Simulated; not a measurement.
# LaSb: the effect of functional

Crystal: LaSb.

```
La Sb
1.0
     0.00000    3.30864    3.30864
     3.30864    0.00000    3.30864
     3.30864    3.30864    0.00000
La Sb
1 1
Direct
  0.00000 0.00000 0.00000
  0.50000 0.50000 0.50000
```

The cell isn't the ideal one: volume scaled by 1.06.

Alike in all runs:

| Item | Value |
| --- | --- |
| Program | unnamed code |
| Task | single point |
| Potentials or basis | built-in PAW |
| k mesh | 7 × 7 × 7 |
| Occupations | fermi-dirac, width 0.05 eV |
| Spin | no spin polarisation |

One run gave: pressure -3.7 GPa. Which functional did it use?
A. r2SCAN
B. LDA
C. PBEsol

C.

| functional | cutoff | pressure (GPa) |
| --- | --- | --- |
| LDA | 420 eV (not typed: the program's choice for these potentials) | -4.9 |
| PBEsol | 420 eV (not typed: the program's choice for these potentials) | -3.7 |
| r2SCAN | 500 eV (not typed: the program's choice for these potentials) | -1.3 |

Caveats: the PAW data sets come from PBE, with cores solved anew for the run's functional, which leaves a small shift of forces and pressure; the magnetic or orbital state may not be the lowest (some runs).

Wall-clock times with 2 atoms in the input: PBEsol single point, 0.89 s; LDA single point, 0.97 s; r2SCAN single point, 1.8 s. They ran on 2 threads of Intel Xeon 6975P-C (Granite Rapids). This isn't a like-for-like benchmark. The hosts were shared with other jobs. The program was a development build.
